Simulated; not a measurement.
# Migration of H in Pd, part 3 of 3

How high is the barrier in Pd when interstitial H hops to an equivalent place? Supercell of 16 sites; relaxed ends, then a climbing-image band.

DFT LDA, scalar-relativistic, plane waves, PAW. Earlier steps stand in the parts before.

## 7. Nudged elastic band, a jump of 2.71 Å

The first end is the relaxed cell above; the second is its image under a symmetry operation of the host.

input.yaml reads:

```yaml
crystal:
  lattice:
    - [3.8390420049, 3.8390420049, 3.8390420049]
    - [3.8390420049, -3.8390420049, -3.8390420049]
    - [-3.8390420049, 3.8390420049, -3.8390420049]
  atoms:
    - { symbol: Pd, position: [2.54429e-05, 0.7500258909, 0.2499862662] }
    - { symbol: Pd, position: [0.2467107229, 0.7466985203, 1.28279e-05] }
    - { symbol: Pd, position: [5.648e-07, 0.4999995385, 0.5000008443] }
    - { symbol: Pd, position: [0.4999568418, 0.7465433236, 0.7466111056] }
    - { symbol: Pd, position: [0.250025754, 0.5000310808, 0.2499925729] }
    - { symbol: Pd, position: [0.7499957609, 0.7500016412, 0.4999920332] }
    - { symbol: Pd, position: [0.4999994753, 0.4999985351, 1.409e-07] }
    - { symbol: Pd, position: [2.54998e-05, 0.2500381735, 0.7499984983] }
    - { symbol: Pd, position: [0.2499944644, 0.2500004615, 0.499991923] }
    - { symbol: Pd, position: [0.7500399429, 0.500031842, 0.7500060076] }
    - { symbol: Pd, position: [5.247e-07, -1.3367e-06, -7.1e-09] }
    - { symbol: Pd, position: [0.4999568792, 0.2533420132, 0.2534097249] }
    - { symbol: Pd, position: [0.7534708353, 0.2534595929, 1.17247e-05] }
    - { symbol: Pd, position: [0.2465274357, -5.53307e-05, 0.7465833736] }
    - { symbol: Pd, position: [0.49999945, -1.7239e-06, 0.5000000071] }
    - { symbol: Pd, position: [0.7533237925, -5.4727e-05, 0.2533790968] }
    - { symbol: H, position: [0.5012193761, 0.0015807722, -0.0004170829] }
basis:
  ecutwfc: 420
  xc_grid: 2
kpoints:
  mp_grid: { grid: [4, 4, 4], shift: [0.5, 0.5, 0.5] }
hamiltonian:
  xc: lda
scf:
  occupations: { method: gaussian, width: 0.1 }
output:
  forces: true
neb:
  images: 3
  f_tol: 0.05
  max_iterations: 70
  order_check: false
  final_atoms:
    - { symbol: Pd, position: [3.99429e-05, 0.750031842, 0.2500060076] }
    - { symbol: Pd, position: [0.2500005648, 0.7499995385, 8.443e-07] }
    - { symbol: Pd, position: [0.0034708353, 0.5034595929, 0.5000117247] }
    - { symbol: Pd, position: [0.500025754, 0.7500310808, 0.7499925729] }
    - { symbol: Pd, position: [0.2500254998, 0.5000381735, 0.2499984983] }
    - { symbol: Pd, position: [0.7499994753, 0.7499985351, 0.5000001409] }
    - { symbol: Pd, position: [0.4999944644, 0.5000004615, -8.077e-06] }
    - { symbol: Pd, position: [0.0033237925, 0.249945273, 0.7533790968] }
    - { symbol: Pd, position: [0.2500005247, 0.2499986633, 0.4999999929] }
    - { symbol: Pd, position: [0.7499568792, 0.5033420132, 0.7534097249] }
    - { symbol: Pd, position: [-4.2391e-06, 1.6412e-06, -7.9668e-06] }
    - { symbol: Pd, position: [0.4965274357, 0.2499446693, 0.2465833736] }
    - { symbol: Pd, position: [0.74999945, 0.2499982761, 7.1e-09] }
    - { symbol: Pd, position: [0.2500254429, 2.58909e-05, 0.7499862662] }
    - { symbol: Pd, position: [0.4967107229, -0.0033014797, 0.5000128279] }
    - { symbol: Pd, position: [0.7499568418, -0.0034566764, 0.2466111056] }
    - { symbol: H, position: [0.7512193761, 0.2515807722, 0.4995829171] }
```

The run is started by

```console
$ dft run input.yaml --threads 4 --pin off --max-ram 10240MiB --backend cpu --events-out ev --progress --plain --runs-dir out
```

Log (excerpt; [...] marks lines left out):

```text
Warning: neb: disabling space-group detection — the band's intermediate images generally break the endpoint symmetry, so no spatial operation reduces the k-mesh or symmetrises the density, except that a semilocal band can use its path's symmetry ahead of convergence; time reversal is [...]
Warning: RAYON_NUM_THREADS=4 ignored (pool sized by the plan → 4); use --threads N
[...]
Pseudopotentials: kind: paw
Pseudopotential: Pd, paw, valence charge 18, recommended cutoff 420 eV (normal), Pd.paw
Pseudopotential: H, paw, valence charge 1, recommended cutoff 420 eV (normal), H.paw
[...]
NSCF: frozen V_eff on 32 k-points
NEB image 4
[...]
NSCF: frozen V_eff on 32 k-points
NEB end point (image 0): max|allowed force component| = 9.154e-3 eV/Å (the criterion of neb.relax_end_points is 1.000e-2)
NEB end point (image 4): max|allowed force component| = 9.154e-3 eV/Å (the criterion of neb.relax_end_points is 1.000e-2)
NEB image 1
[...]
NEB image 2
[...]
NEB image 3
[...]
NEB iter   1: max|band force component| = 4.091e0 eV/Å  barrier→ = 1.5696 eV  barrier← = 1.5696 eV  Δτ_max = 0.1184 Å  (35 SCF iters)
NEB image 1
[...]
SCF iter   5: F=—  HF=-109529.072673 eV  |F-HF|=—  |Δ(HF+E_count)|=   3.48e-4  Δρ=3.24e-5  dr2=2.49e-6  ethr=4.72e-9  ⟨swp⟩=2.0  Hψ=9190  notcnv=0
```

## 8. The log goes on: climbing-image band for the jump of H by 2.71 Å

The log, continued (excerpt; [...] marks lines left out):

```text
SCF iter   6: F=—  HF=-109529.072673 eV  |F-HF|=—  |Δ(HF+E_count)|=   1.07e-7  Δρ=1.06e-5  dr2=2.84e-7  ethr=8.62e-10  ⟨swp⟩=1.1  Hψ=5571  notcnv=0
[...]
NEB image 2
[...]
NEB image 3
[...]
NEB iter   2: max|band force component| = 1.038e0 eV/Å  barrier→ = 0.7514 eV  barrier← = 0.7514 eV  Δτ_max = 0.0458 Å  (21 SCF iters)
[...]
NEB iter  14: max|band force component| = 7.079e-2 eV/Å  barrier→ = 0.2646 eV  barrier← = 0.2646 eV  CI = image 1  Δτ_max = 0.0140 Å  (19 SCF iters)
NEB image 1
[...]
NEB image 2
[...]
NEB image 3
[...]
SCF iter   6: F=-109529.134587 eV  HF=-109529.134587 eV  |F-HF|=2.33e-10  |Δ(HF+E_count)|=  1.46e-10  Δρ=2.37e-7  dr2=3.25e-10  ethr=1.00e-12  ⟨swp⟩=1.0  Hψ=11272  notcnv=0
[...]
NEB image 2
NSCF: frozen V_eff on 32 k-points
NEB image 3
NSCF: frozen V_eff on 32 k-points
NEB image 1
NSCF: frozen V_eff on 32 k-points
```

## 9. The log goes on: climbing-image band for the jump of H by 2.71 Å

Output, continued (excerpt; [...] marks lines left out):

```text
[...]
NEB iter  15: max|band force component| = 1.454e-2 eV/Å  barrier→ = 0.2644 eV  barrier← = 0.2644 eV  CI = image 1  Δτ_max = 0.0000 Å  (18 SCF iters)
SCF converged after 6 iterations
Free energy (F): -109529.073254 eV
[...]
E sigma→0 (E₀):  -109528.979695 eV
Entropy (-TS):   -0.187119 eV (-11.007 meV/atom)
Fermi energy:    20.771371 eV
[...]
--- Forces (eV/Å), atoms counted from 1 ---
[...]
    - { symbol: Pd, position: [0.7486282520399209, 0.24865010049285297, -0.014294561213343021] }
    - { symbol: Pd, position: [0.24315609121149184, -0.00755954663103417, 0.7466831027538801] }
    - { symbol: Pd, position: [0.4944651294327885, -0.005513265379669885, 0.4964431477857995] }
    - { symbol: Pd, position: [0.7487342730222011, -0.017981290822323137, 0.252235029965809] }
    - { symbol: H, position: [0.6549686552800993, 0.15498701859764524, 0.15880459009289427] }
```

Wall time 41 min (4 threads of Arm Neoverse V1, shared host); peak memory 3.7 GiB.

## 10. The band, image by image

The 3 inner images lie between the fixed ends 0 and 4. Energy is taken from image 0, and the path length is the program's own coordinate along the band.

```tsv
image	path (Å)	energy (eV)	H17 x y z (Å)	band force (eV/Å)
0	0.000	0.0000	1.93 1.92 1.92	-
1*	1.045	0.2644	2.50 2.53 1.31	0.009
2	1.785	0.1755	2.81 2.99 0.85	0.015
3	2.524	0.2031	2.34 3.40 0.44	0.001
4	3.264	0.0000	1.93 3.84 0.00	-
```

The star marks the climbing image.

image, energy (eV) and a bar:
```
        0      0.000 
        1      0.264 ##############################
        2      0.175 ####################
        3      0.203 #######################
        4      0.000
```

How the highest energy settled:

```tsv
iteration	highest image above image 0 (eV)	largest band force (eV/Å)
1	1.5696	4.091
3	0.6486	0.317
5	0.6263	0.186
7	0.6096	0.324
9	0.4722	0.699
11	0.2239	0.516
13	0.2734	0.336
15	0.2644	0.015
```

Positions of all images (Å):

```xyz
17
Lattice="3.839 3.839 3.839 3.839 -3.839 -3.839 -3.839 3.839 -3.839" Properties=species:S:1:pos:R:3 pbc="T T T" image=0 dE=0.0000
Pd    1.920   -1.920   -3.839
Pd    3.814   -1.919   -1.920
Pd    0.000    0.000   -3.839
Pd    1.919    1.920   -3.813
Pd    1.920    0.000   -1.920
Pd    3.839    1.919   -1.920
Pd    3.839    0.000    0.000
Pd   -1.919    1.919   -3.839
Pd    0.000    1.919   -1.920
Pd    1.920    3.839   -1.920
Pd    0.000    0.000    0.000
Pd    1.919    1.920   -0.026
Pd    3.866    1.920    1.920
Pd   -1.920    3.813   -1.920
Pd    0.000    3.839    0.000
Pd    1.919    3.865    1.920
H     1.932    1.917    1.920
17
Lattice="3.839 3.839 3.839 3.839 -3.839 -3.839 -3.839 3.839 -3.839" Properties=species:S:1:pos:R:3 pbc="T T T" image=1 dE=0.2644
Pd    1.895   -1.911   -3.824
Pd    3.802   -1.935   -1.904
Pd   -0.042   -0.015   -3.824
Pd    1.877    1.904   -3.829
Pd    1.895   -0.016   -1.928
Pd    3.797    1.927   -1.922
Pd    3.798   -0.002    0.014
Pd   -1.939    1.922   -3.824
Pd   -0.042    1.922   -1.928
Pd    1.900    3.824   -1.922
Pd   -0.041   -0.014    0.002
Pd    1.837    1.864   -0.073
Pd    3.883    1.865    1.974
Pd   -1.962    3.829   -1.904
Pd   -0.029    3.825    0.014
Pd    1.837    3.912    1.975
H     2.500    2.529    1.310
17
Lattice="3.839 3.839 3.839 3.839 -3.839 -3.839 -3.839 3.839 -3.839" Properties=species:S:1:pos:R:3 pbc="T T T" image=2 dE=0.1755
Pd    1.866   -1.930   -3.821
Pd    3.781   -1.913   -1.926
Pd    0.029    0.068   -3.907
Pd    1.885    1.927   -3.818
Pd    1.866   -0.018   -1.909
Pd    3.779    1.910   -1.902
Pd    3.779   -0.027    0.018
Pd   -1.983    1.906   -3.832
Pd   -0.060    1.902   -1.910
Pd    1.857    3.832   -1.906
Pd   -0.060   -0.018    0.027
Pd    1.822    1.865   -0.031
Pd    3.798    1.897    1.942
Pd   -1.954    3.818   -1.927
Pd   -0.068    3.832    0.007
Pd    1.822    3.869    1.974
H     2.809    2.993    0.846
17
Lattice="3.839 3.839 3.839 3.839 -3.839 -3.839 -3.839 3.839 -3.839" Properties=species:S:1:pos:R:3 pbc="T T T" image=3 dE=0.2031
Pd    1.900   -1.919   -3.826
Pd    3.814   -1.917   -1.922
Pd    0.052    0.031   -3.870
Pd    1.906    1.924   -3.829
Pd    1.900   -0.013   -1.921
Pd    3.809    1.920   -1.914
Pd    3.808   -0.012    0.013
Pd   -1.953    1.923   -3.843
Pd   -0.030    1.914   -1.920
Pd    1.886    3.843   -1.923
Pd   -0.031   -0.013    0.011
Pd    1.864    1.847   -0.027
Pd    3.809    1.922    1.917
Pd   -1.933    3.829   -1.924
Pd   -0.037    3.843   -0.004
Pd    1.864    3.866    1.992
H     2.343    3.402    0.437
17
Lattice="3.839 3.839 3.839 3.839 -3.839 -3.839 -3.839 3.839 -3.839" Properties=species:S:1:pos:R:3 pbc="T T T" image=4 dE=0.0000
Pd    1.920   -1.919   -3.839
Pd    3.839   -1.920   -1.920
Pd    0.027    0.000   -3.839
Pd    1.920    1.919   -3.839
Pd    1.920    0.000   -1.920
Pd    3.839    1.920   -1.920
Pd    3.839    0.000    0.000
Pd   -1.920    1.945   -3.839
Pd    0.000    1.920   -1.920
Pd    1.919    3.839   -1.946
Pd    0.000    0.000    0.000
Pd    1.919    1.893    0.000
Pd    3.839    1.920    1.920
Pd   -1.919    3.839   -1.919
Pd   -0.025    3.839    0.000
Pd    1.919    3.839    1.946
H     1.932    3.836    0.000
```

## 11. What came out

What follows sums up all 3 parts. Changes of volume or cell count from the first structure of part 1.

| quantity | value |
| --- | --- |
| relaxed cell (conventional) | a = 3.839 Å, b = 3.839 Å, c = 3.839 Å, α = 90.00°, β = 90.00°, γ = 90.00° |
| space group (0.01 Å) | Fm-3m (No. 225) |
| volume | 14.15 Å³/atom |
| barrier forwards | 0.264 eV |
| barrier backwards | 0.264 eV |
| second end relative to first | 0.000 eV |
| highest image | 1 of 0 to 4, climbing |
| band iterations | 15 |
| neighbours of H at the start; at the top | 1 Pd at 1.93 Å, 1 Pd at 1.94 Å, 3 Pd at 1.95 Å, 1 Pd at 1.96 Å; 3 Pd at 1.67 Å |

What this shows: The cell shrank by 5.9 % in volume on relaxing. A measured lattice constant a of Pd is 3.8902 Å (293.15 K; quoted in “Dislocation healing during hydrogen absorption and desorption in palladium”, 2022, arxiv:2204.14071); the calculated 3.839 Å misses it by -1.3 %. That is the cell relaxed with LDA, without thermal expansion or zero-point motion. The barrier from the first end is 0.26 eV, 10 times kT at 300 K, which at an assumed attempt frequency of 10^13 s⁻¹ means a rate near 10^9 s⁻¹. Both ends agree in energy to 1 meV. The input switches the test of curvatures off, so the top was not shown to be a first-order saddle. In a cell of 16 sites the barrier is good to about a tenth of an eV.
